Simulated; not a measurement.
# SrZn$_{2}$As$_{2}$: a fit and a missing row

SrZn$_{2}$As$_{2}$, P-3m1, a = 4.132 Å, c = 7.099 Å. The structure is a Materials Project entry; whether it is the stable form wasn't checked. The program: LDA, PAW, 420 eV, Γ-centred 12×12×6 mesh on 5 atoms, Gaussian smearing 0.01 eV; no spin polarisation. Shape and atoms are relaxed at each volume; pressure is positive in compression.

| V (Å³/atom) | P (GPa) |
| --- | --- |
| 18.476 | 11.36 |
| 19.106 | 7.78 |
| 19.736 | 4.74 |
| 20.366 | 2.16 |
| 20.996 | -0.01 |
| 21.626 | ? |
| 22.256 | -3.44 |
| 23.096 | -5.18 |

**Question.** Take V0 = 20.996 Å³/atom, count pressures from its P0 = -0.01 GPa, fit the third-order Birch–Murnaghan form to the other rows, and predict the missing pressure.

**Answer.** With the Eulerian strain f = ½[(V0/V)^(2/3) − 1] and y = (P − P0)/[3f(1 + 2f)^(5/2)], the form is the line y = B0 + 1.5 B0 (B0′ − 4) f. Rows (f, y): 0.04449, 68.8; 0.03245, 68.4; 0.02106, 67.8; 0.01026, 67.0; -0.01905, 66.1; -0.03079, 65.6. Means f = 0.009737, y = 67.283; Σ(Δf)² = 0.004323, ΣΔfΔy = 0.1861; the slope is their ratio. y = 66.86 + 43.04 f GPa, so B0 = 66.9 GPa and B0′ = 4 + 2 × (43.04)/(3 × 66.86) = 4.43. At V = 21.626, f = -0.00976, y = 66.44 and P = -1.86 GPa. The run gave -1.86 GPa, the same to the digits shown.

Wall time of the runs with 5 atoms in the input, where recorded: LDA fixed-volume relaxation (7 runs), 30 to 47 s each; LDA cell relaxation, 66 s. They ran on 2 threads of Arm Neoverse V2. Each time covers all that its run computed. The hosts were shared with other jobs. The program was a development build.
